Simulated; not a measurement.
# ZrIr3: relaxation and properties

This session takes ZrIr3 and sets out to find the equilibrium cell, compute bands, density of states and charges and compare with the cell as listed.

Program: an electronic-structure code. Level of theory: DFT PBE, scalar-relativistic, plane waves, PAW. These are calculated values, not measurements.

## 1. Starting point

The structure is cubic, space group Pm-3m (No. 221). The conventional cell has a = 3.940 Å, b = 3.940 Å, c = 3.940 Å, α = 90.00°, β = 90.00°, γ = 90.00°. Zr (site symmetry m-3m) has 12 Ir at 2.79 Å as nearest neighbours. Around Ir (site symmetry 4/mmm) lie 4 Zr at 2.79 Å and 8 Ir at 2.79 Å.

As a file:

```
Zr Ir
1.0
     3.94000    0.00000    0.00000
     0.00000    3.94000    0.00000
     0.00000    0.00000    3.94000
Zr Ir
1 3
Cartesian
  0.0000 0.0000 0.0000
  0.0000 1.9700 1.9700
  1.9700 0.0000 1.9700
  1.9700 1.9700 0.0000
```

Source of the structure: the Crystallography Open Database.

## 2. Probe: one point at the start

The input, input.yaml:

```yaml
crystal:
  lattice:
    - [3.94, 0.0, 0.0]
    - [0.0, 3.94, 0.0]
    - [0.0, 0.0, 3.94]
  atoms:
    - { symbol: Zr, position: [0.0, 0.0, 0.0] }
    - { symbol: Ir, position: [0.0, 0.5, 0.5] }
    - { symbol: Ir, position: [0.5, 0.0, 0.5] }
    - { symbol: Ir, position: [0.5, 0.5, 0.0] }
basis:
  ecutwfc: 420
kpoints:
  mp_grid: { grid: [4, 4, 4] }
hamiltonian:
  xc: pbe
scf:
  occupations: { method: gaussian, width: 0.1 }
output:
  forces: true
  stress: true
  eigenvalues: true
```

Command:

```console
> dft run input.yaml --threads 1 --pin off --max-ram 2560MiB --backend cpu --events-out ev --progress --plain --runs-dir out
```

Log, cut to the lines that bear on the results:

```text
Warning: RAYON_NUM_THREADS=1 ignored (pool sized by the plan → 1); use --threads N
[...]
Pseudopotentials: kind: paw
Pseudopotential: Zr, paw, valence charge 12, recommended cutoff 420 eV (normal), Zr.paw
Pseudopotential: Ir, paw, valence charge 17, recommended cutoff 420 eV (normal), Ir.paw
Functional definition: PBE
[...]
Crystal: 4 atoms, lattice volume = 61.163 Å³
Basis set: ecut = 420 eV, 1213 PW (Γ), exchange–correlation on 54×54×54 points (8 copies of the dense FFT grid, shifted against one another)
Bands: 38, of which v1, the nominal top of the filled ones, is band 32 counted from 1 (31 counted from 0)
Symmetry: 48 space group operations
Space group: Pm-3m (ITA 221), of the structure as read, at distance tolerance 3.9e-5 Å
k-points: 10 of 64
[...]
SCF iter   1: F=—  HF=-39992.684913 eV  |F-HF|=—  |Δ(HF+E_count)|=         —  Δρ=4.08e-3  dr2=5.84e-3  ethr=1.77e-3  ⟨swp⟩=4.9  Hψ=1192  notcnv=0
[...]
SCF iter   6: F=-39992.687097 eV  HF=-39992.687097 eV  |F-HF|=5.09e-11  |Δ(HF+E_count)|=   2.20e-9  Δρ=1.77e-6  dr2=1.22e-9  ethr=1.23e-10  ⟨swp⟩=3.3  Hψ=1177  notcnv=0
[...]
SCF converged after 6 iterations
Free energy (F): -39992.687097 eV
[...]
E sigma→0 (E₀):  -39992.681970 eV
Entropy (-TS):   -0.010254 eV (-2.564 meV/atom)
Fermi energy:    22.693853 eV
[...]
--- Forces (eV/Å), atoms counted from 1 ---
  atom   1  Zr    -0.00000000     0.00000000     0.00000000
  atom   2  Ir     0.00000000     0.00000000    -0.00000000
  atom   3  Ir     0.00000000    -0.00000000     0.00000000
  atom   4  Ir     0.00000000    -0.00000000     0.00000000
[...]
--- Stress (GPa, compression-positive) ---
        7.913885       0.000000       0.000000
        0.000000       7.913885      -0.000000
       -0.000000      -0.000000       7.913885
  P = ⅓ Tr σ = 7.9139 GPa (79.139 kbar)
--- Band table (eV; the first three rows and the last of 10) ---
[...]
```

It took 1.9 s on 1 thread of Intel Xeon Platinum 8259CL at 2.50GHz (Skylake/Cascade Lake), shared host; peak memory 0.38 GiB.

Read-out: pressure 7.9 GPa, largest force 0.00 eV/Å, gap on this mesh none (metal). The gap decides the next run's mesh: 10×10×10 points.

## 3. The relaxation

Edit input.yaml of step 2 so:

```diff
@@ -13,3 +13,3 @@
 kpoints:
-  mp_grid: { grid: [4, 4, 4] }
+  mp_grid: { grid: [10, 10, 10] }
 hamiltonian:
@@ -22 +22,10 @@
   eigenvalues: true
+  write_density: true
+  write_potential: true
+  elf: true
+  volumetric_format: npy
+relax:
+  adjacent_minimum: "off"
+  f_tol: 0.005
+  max_steps: 80
+  cell: { stress_tol: 0.05 }
```

Command:

```console
> dft run input.yaml --threads 1 --pin off --max-ram 2560MiB --backend cpu --events-out ev --progress --plain --runs-dir out
```

Log:

```text
Warning: RAYON_NUM_THREADS=1 ignored (pool sized by the plan → 1); use --threads N
Engine: dft, x86_64-unknown-linux-gnu
[... 4 set-up lines as earlier in the session ...]
  parameter kappa = 0.804
  parameter beta = 0.06672455060314922
  exchange = pbe_x(kappa = kappa, mu = beta*pi^2/3)
  correlation = pbe_c(beta = beta)
Crystal: 4 atoms, lattice volume = 61.163 Å³
Basis set: ecut = 420 eV, 1213 PW (Γ), exchange–correlation on 54×54×54 points (8 copies of the dense FFT grid, shifted against one another)
Bands: 38, of which v1, the nominal top of the filled ones, is band 32 counted from 1 (31 counted from 0)
[... 2 set-up lines as earlier in the session ...]
k-points: 56 of 1000
Non-local potential: Zr, projectors of the file, l = 0: 3, l = 1: 2, l = 2: 2, l = 3: 2
Non-local potential: Ir, projectors of the file, l = 0: 3, l = 1: 2, l = 2: 2, l = 3: 1
PAW form: soft (Blöchl's): semilocal exchange-correlation on the pseudo side does not see the compensation charge
PAW one-centre angular grid: Zr, 590 points (default); XC on 64 Gauss nodes
PAW one-centre angular grid: Ir, 590 points (default); XC on 64 Gauss nodes
Initial density: superposition of atomic densities (neutral atoms: chi_scale 0, normalization atom), corrected by the library's trained network
Initial wavefunctions: pseudopotential atomic-orbital guess
Functional: x = pbe(κ = 0.804, μ = 0.2195149727645171), c = pbe(β = 0.06672455060314922)
SCF iter   1: F=—  HF=-39992.672055 eV  |F-HF|=—  |Δ(HF+E_count)|=         —  Δρ=5.77e-3  dr2=1.10e-2  ethr=1.77e-3  ⟨swp⟩=4.9  Hψ=6757  notcnv=0
preconditioner: auto → Kerker (q_TF=auto, 2.742 Å⁻¹)  [metal: Δε(μ)=0.008 eV  Ē_g=9.717 eV  σ=0.100 eV  W_gap=0.04  n_scr=18 (ndim 8)  ℏωp=28.9 eV  f_vac=0.000  D(μ)=2.91/eV (n_scr^D=26)]
SCF iter   2: F=—  HF=-39992.673576 eV  |F-HF|=—  |Δ(HF+E_count)|=   1.52e-3  Δρ=2.84e-3  dr2=2.76e-3  ethr=1.75e-5  ⟨swp⟩=1.9  Hψ=3206  notcnv=0
SCF iter   3: F=—  HF=-39992.673720 eV  |F-HF|=—  |Δ(HF+E_count)|=   1.44e-4  Δρ=3.48e-4  dr2=6.96e-5  ethr=4.38e-6  ⟨swp⟩=2.5  Hψ=2698  notcnv=0
SCF iter   4: F=—  HF=-39992.673768 eV  |F-HF|=—  |Δ(HF+E_count)|=   4.75e-5  Δρ=6.78e-5  dr2=1.97e-6  ethr=1.10e-7  ⟨swp⟩=2.1  Hψ=2726  notcnv=0
SCF iter   5: F=—  HF=-39992.673768 eV  |F-HF|=—  |Δ(HF+E_count)|=   2.01e-7  Δρ=1.61e-5  dr2=1.65e-7  ethr=3.12e-9  ⟨swp⟩=2.0  Hψ=2936  notcnv=0
SCF iter   6: F=-39992.673767 eV  HF=-39992.673768 eV  |F-HF|=2.40e-9  |Δ(HF+E_count)|=   2.57e-8  Δρ=3.47e-6  dr2=6.99e-9  ethr=1.59e-10  ⟨swp⟩=10.1  Hψ=12543  notcnv=0
SCF 1 converged in 6 iterations: F = -39992.673767 eV  dr2 = 6.99e-9
relax step   1: F+E_penalty+E_count = -39992.67376750 eV  Δ(F+E_penalty+E_count) = +0.000e0 eV  max|allowed force component| = 2.377e-28 eV/Å  Δτ_max = 0.0000 Å  P = +8.074 GPa  Ω = 61.163 Å³  (6 SCF iters, dr2 threshold 1.00e-7 eV, accepted)
Crystal: 4 atoms, lattice volume = 66.954 Å³
Basis set: ecut = 420 eV, 1357 PW (Γ), exchange–correlation on 54×54×54 points (8 copies of the dense FFT grid, shifted against one another)
Initial density: handed on by an earlier stage of this run
Initial wavefunctions: those handed on with the density
iter 1 solved again at ethr=6.02e-4 eV; its pass at ethr=3.10e-3 eV (dr2=3.79e-1 eV) is discarded
SCF iter   1: F=—  HF=-39992.580093 eV  |F-HF|=—  |Δ(HF+E_count)|=         —  Δρ=1.56e-2  dr2=3.81e-1  ethr=6.02e-4  ⟨swp⟩=1.0  Hψ=8988  notcnv=0
preconditioner: auto → Kerker (q_TF=auto, 2.701 Å⁻¹)  [metal: Δε(μ)=0.022 eV  Ē_g=9.205 eV  σ=0.100 eV  W_gap=0.12  n_scr=26 (ndim 8)  ℏωp=27.6 eV  f_vac=0.000  D(μ)=3.80/eV (n_scr^D=32)]
SCF iter   2: F=—  HF=-39992.539059 eV  |F-HF|=—  |Δ(HF+E_count)|=   4.10e-2  Δρ=8.28e-3  dr2=1.20e-1  ethr=6.02e-4  ⟨swp⟩=1.0  Hψ=2128  notcnv=0
SCF iter   3: F=—  HF=-39992.519564 eV  |F-HF|=—  |Δ(HF+E_count)|=   1.95e-2  Δρ=1.29e-3  dr2=2.59e-3  ethr=1.91e-4  ⟨swp⟩=2.0  Hψ=2857  notcnv=0
SCF iter   4: F=—  HF=-39992.519022 eV  |F-HF|=—  |Δ(HF+E_count)|=   5.43e-4  Δρ=2.42e-4  dr2=3.23e-5  ethr=4.10e-6  ⟨swp⟩=2.0  Hψ=2934  notcnv=0  defer=1
SCF iter   5: F=—  HF=-39992.519110 eV  |F-HF|=—  |Δ(HF+E_count)|=   8.81e-5  Δρ=5.21e-5  dr2=2.88e-6  ethr=5.13e-8  ⟨swp⟩=2.0  Hψ=2930  notcnv=0  defer=1
SCF iter   6: F=-39992.519109 eV  HF=-39992.519109 eV  |F-HF|=6.84e-8  |Δ(HF+E_count)|=   3.15e-7  Δρ=1.21e-5  dr2=1.40e-7  ethr=6.35e-10  ⟨swp⟩=9.1  Hψ=13828  notcnv=0
SCF 2 converged in 6 iterations: F = -39992.519109 eV  dr2 = 1.40e-7
relax step   2: F+E_penalty+E_count = -39992.51910933 eV  Δ(F+E_penalty+E_count) = +1.547e-1 eV  max|allowed force component| = 1.984e-29 eV/Å  Δτ_max = 0.0000 Å  P = -14.501 GPa  Ω = 66.954 Å³  energy of the carried Pulay correction = -2.558e-3 eV  (6 SCF iters, dr2 threshold 4.00e-7 eV, rejected (line search))
Crystal: 4 atoms, lattice volume = 63.115 Å³
Basis set: ecut = 420 eV, 1237 PW (Γ), exchange–correlation on 54×54×54 points (8 copies of the dense FFT grid, shifted against one another)
iter 1 solved again at ethr=1.93e-4 eV; its pass at ethr=3.10e-3 eV (dr2=1.22e-1 eV) is discarded
SCF iter   1: F=—  HF=-39992.736527 eV  |F-HF|=—  |Δ(HF+E_count)|=         —  Δρ=9.25e-3  dr2=1.22e-1  ethr=1.93e-4  ⟨swp⟩=1.0  Hψ=8820  notcnv=0
preconditioner: auto → Kerker (q_TF=auto, 2.727 Å⁻¹)  [metal: Δε(μ)=0.003 eV  Ē_g=9.500 eV  σ=0.100 eV  W_gap=0.02  n_scr=18 (ndim 8)  ℏωp=28.4 eV  f_vac=0.000  D(μ)=2.96/eV (n_scr^D=26)]
SCF iter   2: F=—  HF=-39992.722064 eV  |F-HF|=—  |Δ(HF+E_count)|=   1.45e-2  Δρ=5.00e-3  dr2=4.01e-2  ethr=1.93e-4  ⟨swp⟩=1.1  Hψ=2133  notcnv=0
SCF iter   3: F=—  HF=-39992.715055 eV  |F-HF|=—  |Δ(HF+E_count)|=   7.01e-3  Δρ=8.21e-4  dr2=7.97e-4  ethr=6.37e-5  ⟨swp⟩=2.0  Hψ=2628  notcnv=0
SCF iter   4: F=—  HF=-39992.714851 eV  |F-HF|=—  |Δ(HF+E_count)|=   2.04e-4  Δρ=1.54e-4  dr2=1.87e-5  ethr=1.26e-6  ⟨swp⟩=2.0  Hψ=2965  notcnv=0
SCF iter   5: F=—  HF=-39992.714912 eV  |F-HF|=—  |Δ(HF+E_count)|=   6.13e-5  Δρ=3.76e-5  dr2=9.13e-7  ethr=2.97e-8  ⟨swp⟩=2.3  Hψ=2975  notcnv=0
SCF iter   6: F=—  HF=-39992.714914 eV  |F-HF|=—  |Δ(HF+E_count)|=   2.07e-6  Δρ=8.31e-6  dr2=4.64e-8  ethr=1.45e-9  ⟨swp⟩=2.0  Hψ=2954  notcnv=0
SCF iter   7: F=—  HF=-39992.714914 eV  |F-HF|=—  |Δ(HF+E_count)|=   3.46e-9  Δρ=1.91e-6  dr2=2.55e-9  ethr=7.37e-11  ⟨swp⟩=2.0  Hψ=3055  notcnv=0
SCF iter   8: F=-39992.714914 eV  HF=-39992.714914 eV  |F-HF|=0.00e0  |Δ(HF+E_count)|=  2.69e-10  Δρ=2.82e-7  dr2=3.64e-11  ethr=1.00e-12  ⟨swp⟩=4.2  Hψ=10488  notcnv=0
the search or the solves at the SCF's close seem to have found levels that the self-consistency loop had missed (the run counts 1). By its estimate they hold under 1e-12 electrons; where the run keeps them, the occupations were computed again with them
SCF 3 converged in 8 iterations: F = -39992.714914 eV  dr2 = 3.64e-11
relax step   3: F+E_penalty+E_count = -39992.71491422 eV  Δ(F+E_penalty+E_count) = -4.115e-2 eV  max|allowed force component| = 4.312e-29 eV/Å  Δτ_max = 0.0000 Å  P = -0.908 GPa  Ω = 63.115 Å³  energy of the carried Pulay correction = -8.891e-4 eV  (8 SCF iters, accepted)
[... 12 lines left out ...]
relax step   4: F+E_penalty+E_count = -39992.71561215 eV  Δ(F+E_penalty+E_count) = -6.979e-4 eV  max|allowed force component| = 9.256e-29 eV/Å  Δτ_max = 0.0000 Å  P = -0.047 GPa  Ω = 62.912 Å³  energy of the carried Pulay correction = -7.980e-4 eV  (6 SCF iters, dr2 threshold 4.00e-7 eV, accepted)
[... 17 lines left out ...]
relax step   5: F+E_penalty+E_count = -39992.71631507 eV  Δ(F+E_penalty+E_count) = -7.029e-4 eV  max|allowed force component| = 5.680e-29 eV/Å  Δτ_max = 0.0000 Å  P = -0.059 GPa  Ω = 62.912 Å³  stress off target by 5.89e-2 GPa  SCF on the basis re-selected at this cell (its energy is not comparable with the rows above)  (9 SCF iters)
[... 13 lines left out ...]
relax step   6: F+E_penalty+E_count = -39992.71632366 eV  Δ(F+E_penalty+E_count) = -8.588e-6 eV  max|allowed force component| = 2.096e-29 eV/Å  Δτ_max = 0.0000 Å  P = +0.000 GPa  Ω = 62.899 Å³  energy of the carried Pulay correction = +6.058e-6 eV  (6 SCF iters, accepted)
iter 1 solved again at ethr=2.97e-8 eV; its pass at ethr=3.10e-3 eV (dr2=1.87e-5 eV) is discarded
SCF iter   1: F=—  HF=-39992.716259 eV  |F-HF|=—  |Δ(HF+E_count)|=         —  Δρ=7.62e-7  dr2=9.03e-11  ethr=2.97e-8  ⟨swp⟩=3.2  Hψ=12623  notcnv=0
eigensolver tolerance schedule: the retry pair's looser diagonalisation over-reported the residual by 207497.45 of it (diagonalisation noise at an unbounded share of the residual, at the tolerance the schedule requests for it); recorded, not acted on — ethr = c·dr2/N_el stays at c = 1.0e-1
SCF iter   2: F=—  HF=-39992.716324 eV  |F-HF|=—  |Δ(HF+E_count)|=   6.45e-5  Δρ=3.55e-7  dr2=2.24e-11  ethr=1.00e-12  ⟨swp⟩=3.1  Hψ=5070  notcnv=0
iter 3 did not close the SCF: its close was put off for the readings that it lacked (scf_convergence_deferred on its scf_iter line)
SCF iter   3: F=-39992.716324 eV  HF=-39992.716324 eV  |F-HF|=2.91e-11  |Δ(HF+E_count)|=    0.00e0  Δρ=2.43e-7  dr2=1.03e-11  ethr=1.00e-12  ⟨swp⟩=1.0  Hψ=2128  notcnv=0
iter 4 did not close the SCF: its close was put off for the readings that it lacked (scf_convergence_deferred on its scf_iter line)
SCF iter   4: F=-39992.716324 eV  HF=-39992.716324 eV  |F-HF|=1.46e-11  |Δ(HF+E_count)|=  7.28e-12  Δρ=1.25e-7  dr2=2.69e-12  ethr=1.00e-12  ⟨swp⟩=1.0  Hψ=2128  notcnv=0
iter 5 did not close the SCF: its close was put off for the readings that it lacked (scf_convergence_deferred on its scf_iter line)
SCF iter   5: F=-39992.716324 eV  HF=-39992.716324 eV  |F-HF|=2.18e-11  |Δ(HF+E_count)|=  1.46e-11  Δρ=1.97e-8  dr2=7.37e-14  ethr=1.00e-12  ⟨swp⟩=1.0  Hψ=2128  notcnv=0
iter 6 did not close the SCF: its close was put off for the readings that it lacked (scf_convergence_deferred on its scf_iter line)
SCF iter   6: F=-39992.716324 eV  HF=-39992.716324 eV  |F-HF|=1.46e-11  |Δ(HF+E_count)|=  2.18e-11  Δρ=2.26e-8  dr2=8.24e-14  ethr=1.00e-12  ⟨swp⟩=1.0  Hψ=2128  notcnv=0
SCF iter   7: F=-39992.716324 eV  HF=-39992.716324 eV  |F-HF|=7.28e-12  |Δ(HF+E_count)|=  1.46e-11  Δρ=1.53e-8  dr2=3.73e-14  ethr=1.00e-12  ⟨swp⟩=2.0  Hψ=5883  notcnv=0
SCF 7 converged in 7 iterations: F = -39992.716324 eV  dr2 = 3.73e-14
relax step   7: F+E_penalty+E_count = -39992.71632366 eV  Δ(F+E_penalty+E_count) = -7.276e-12 eV  max|allowed force component| = 2.071e-29 eV/Å  Δτ_max = 0.0000 Å  P = +0.000 GPa  Ω = 62.899 Å³  stress off target by 2.15e-4 GPa  SCF on the basis re-selected at this cell (its energy is not comparable with the rows above)  (7 SCF iters)
basis re-selected at this cell: Δ(F+E_penalty+E_count) = -7.276e-12 eV, ΔP = -0.000 GPa vs the last step (what re-selecting the basis moved, of the pressure what is left beyond the Pulay correction that the steps carried, after the strain that the cell walked since its last selection, with what the two solves' SCF thresholds leave and, on support functions, any second-order correction that the steps lacked; it is no measure of the basis error at this ecutwfc). This SCF's stress stands 2.15e-4 GPa from its target on what of the cell is left free (relax.cell.stress_tol is 5.00e-2 GPa) and its largest allowed force component is 2.07e-29 eV/Å (relax.f_tol is 5.00e-3 eV/Å): within both
SCF converged after 7 iterations
Free energy (F): -39992.716324 eV
Harris-Foulkes:  -39992.716324 eV  (|F-HF|=7.28e-12)
Internal energy: -39992.701579 eV  (E = F + TS)
E sigma→0 (E₀):  -39992.708951 eV
Entropy (-TS):   -0.014745 eV (-3.686 meV/atom)
Fermi energy:    21.866567 eV
--- Per-component energies (eV) ---
  E_band       = -398.874538
  E_kinetic    = 2203.603923
  E_local      = -4148.534869  (includes V_loc(G=0)·N_el)
  E_nonlocal   = 296.794391
  E_hartree    = 1559.293233
  E_xc         = -967.398509
  E_vxc        = -1093.608355  (∫ρ·V_xc dr)
  E_paw        = -30623.810897  (= ΣΔE_a)
  E_vpaw       = -775.716313  (= ΣTr[D̂ρ^β])
  E_aug_tail   = 0.000210  (compensation charges beyond the density's cutoff)
  E_ewald      = -8312.649062
  E_smearing   = -0.014745  (= −TS)
  E_closure    = 0.000000  (closes the sum)
  Σ components = -39992.716324   (vs F -39992.716324, Δ=0.00e0)
--- Forces (eV/Å), atoms counted from 1 ---
  atom   1  Zr    -0.00000000     0.00000000     0.00000000
  atom   2  Ir    -0.00000000    -0.00000000    -0.00000000
  atom   3  Ir     0.00000000     0.00000000     0.00000000
  atom   4  Ir    -0.00000000     0.00000000    -0.00000000
  max |Σ_I F_I| component: 1.81e-29 eV/Å
--- Stress (GPa, compression-positive) ---
        0.000215       0.000000      -0.000000
        0.000000       0.000215       0.000000
       -0.000000       0.000000       0.000215
  P = ⅓ Tr σ = 0.0002 GPa (0.002 kbar)
--- Band table (eV; the first three rows and the last of 56) ---
  k-point 0: bands = ["-69.9903", "-69.9501", "-69.9501", "-27.0467", "-27.0467", "-27.0467", "-26.7971", "-26.7971", "-26.7971", "-26.6789", "-26.6789", "-26.6789", "-26.2928", "-4.3776", "-4.3776", "-4.3776", "13.0219", "15.8189", "15.8189", "16.0149", "16.4094", "16.4094", "16.4094", "19.6933", "19.6933", "19.6933", "21.8534", "21.8534", "23.1194", "23.6716", "23.6716", "23.6716", "24.8583", "24.8583", "24.8583", "26.1178", "26.1178", "27.6897"]
  k-point 1: bands = ["-69.9894", "-69.9510", "-69.9501", "-27.0416", "-27.0416", "-27.0415", "-26.7986", "-26.7986", "-26.7976", "-26.6954", "-26.6826", "-26.6826", "-26.2816", "-4.3899", "-4.3798", "-4.3798", "13.1628", "15.8992", "15.9336", "16.1037", "16.4647", "16.5046", "16.5046", "19.5952", "19.7581", "19.7581", "21.7314", "21.8695", "22.9713", "22.9713", "22.9797", "23.6721", "24.1098", "25.1853", "25.1853", "26.0184", "26.2257", "27.6700"]
  k-point 2: bands = ["-69.9869", "-69.9535", "-69.9501", "-27.0274", "-27.0274", "-27.0261", "-26.8034", "-26.8034", "-26.7987", "-26.7374", "-26.6923", "-26.6923", "-26.2553", "-4.4218", "-4.3854", "-4.3854", "13.5724", "16.1023", "16.2649", "16.3631", "16.6262", "16.7872", "16.7872", "19.3240", "19.9359", "19.9359", "21.3862", "21.8728", "21.8728", "21.8946", "22.5776", "22.7238", "23.6732", "25.0310", "25.0310", "25.7565", "26.0266", "27.6229"]
  k-point 55: bands = ["-69.9634", "-69.9634", "-69.9634", "-27.1831", "-26.9905", "-26.9905", "-26.9905", "-26.7179", "-26.7179", "-26.6697", "-26.6697", "-26.6697", "-26.2842", "-4.4258", "-4.4258", "-4.4258", "15.5118", "15.5118", "15.5118", "16.5496", "18.9221", "18.9221", "18.9221", "19.6341", "19.6341", "19.6341", "20.2443", "20.2443", "21.7783", "22.9660", "22.9660", "22.9660", "23.1669", "23.1669", "23.1669", "25.4434", "25.4434", "25.4434"]
--- Relaxed structure (5 steps of the walk, 4 accepted, 2 SCFs on fresh bases) ---
  F+E_penalty+E_count = -39992.71632366 eV   max|allowed force component| = 2.071e-29 eV/Å   (the final SCF, on the basis selected at the relaxed cell)
  cell:  # Å, volume = 62.8986 Å³
    - [3.9769214633407755, 5.7777898331617076e-34, -1.0030885127016853e-36]
    - [5.7777898331617076e-34, 3.9769214633407755, 8.024708101613482e-36]
    - [-1.0030885127016853e-36, 8.024708101613482e-36, 3.9769214633407755]
  atoms:
    - { symbol: Zr, position: [-1.5832173768343077e-46, 5.256165916510243e-47, 7.40957309816422e-48] }
    - { symbol: Ir, position: [-9.533987675908425e-47, 0.5, 0.5] }
    - { symbol: Ir, position: [0.5, -9.285435174551859e-47, 0.5] }
    - { symbol: Ir, position: [0.5, 0.5, 0.0] }
```

It took 55 s on 1 thread of Intel Xeon Platinum 8259CL at 2.50GHz (Skylake/Cascade Lake), shared host; peak memory 0.48 GiB.

Relaxation path:

```csv
step,E - E(step 1) (eV/cell),largest force component (eV/Å),pressure (GPa),volume (Å³)
1,0.0000,0.0000,8.07,61.16
2,0.1547,0.0000,-14.50,66.95
3,-0.0411,0.0000,-0.91,63.12
4,-0.0418,0.0000,-0.05,62.91
5,-0.0425,0.0000,-0.06,62.91
6,-0.0426,0.0000,0.00,62.90
7,-0.0426,0.0000,0.00,62.90
```

Step 1 is the start. Steps 5, 7 each repeat the geometry before them on a plane-wave basis chosen anew, so the energy can jump there without any move. Step 2 was tried and not accepted.

|  | before | after | change |
| --- | --- | --- | --- |
| a (Å) | 3.940 | 3.977 | +0.9 % |
| b (Å) | 3.940 | 3.977 | +0.9 % |
| c (Å) | 3.940 | 3.977 | +0.9 % |
| volume (Å³/atom) | 15.29 | 15.72 | +2.8 % |
| shortest distance (Å) | 2.786 | 2.812 | +0.9 % |
| space group (0.01 Å) | Pm-3m | Pm-3m | same |

The run keeps the 48 symmetry operations of the start, so it could not have lowered the symmetry.

Density in a lattice plane of the grid's cell (edges 3.98 and 3.98 Å, at 0.000 of the third edge), which holds Zr and Ir.

Ten even steps from ' ' (0.17 e/Å³) to '@' (8.99 e/Å³):
```
--====--::..                          ..::--====
====--::..                              ..::--==
----::..                                  ..::--
......                                      ....
                                                
                  ......::......                
                ..::--==++==--::..              
              ..::==**%%%%%%**==::..            
              ..--**%%@@@@@@%%**--..            
              ..==##@@@@@@@@@@##==..            
              ..--**%%@@@@@@%%**--..            
              ..::==**%%%%%%**==::..            
                ..::--==++==--::..              
                  ......::......                
                                                
......                                      ....
----::..                                  ..::--
====--::..                              ..::--==
--====--::..                          ..::--====
::--==--::..                          ..::--==--
```
Columns run along the first of these edges and rows up along the second, over one cell in 24 and 20 even steps from the bottom left corner. Atoms in the plane (fractional): Zr at (1.00, 0.00), Ir at (0.50, 0.50).

ELF in the same plane.

Ten even steps from '0' (0.00) to '9' (0.81):
```
247997311223332211379974
789985211233333211258998
999863122333333322136899
886532233433333433223568
332212344444344444321223
111123445556665554432111
112234456788888765443221
222334457888788875443322
223333457876567875433332
233333357875357875333333
223333457876567875433332
222334457888788875443322
112234456788888765443221
111123445556665554432111
332212344444344444321223
886532233433333433223568
999863122333333322136899
789985211233333211258998
247997311223332211379974
016897311122222111379861
```
Columns run along the first of these edges and rows up along the second, over one cell in 24 and 20 even steps from the bottom left corner. Atoms in the plane (fractional): Zr at (1.00, 0.00), Ir at (0.50, 0.50).

Both are smooth fields of the valence electrons: close to the nuclei they are not physical.

(Continued in part 2 of 2.)
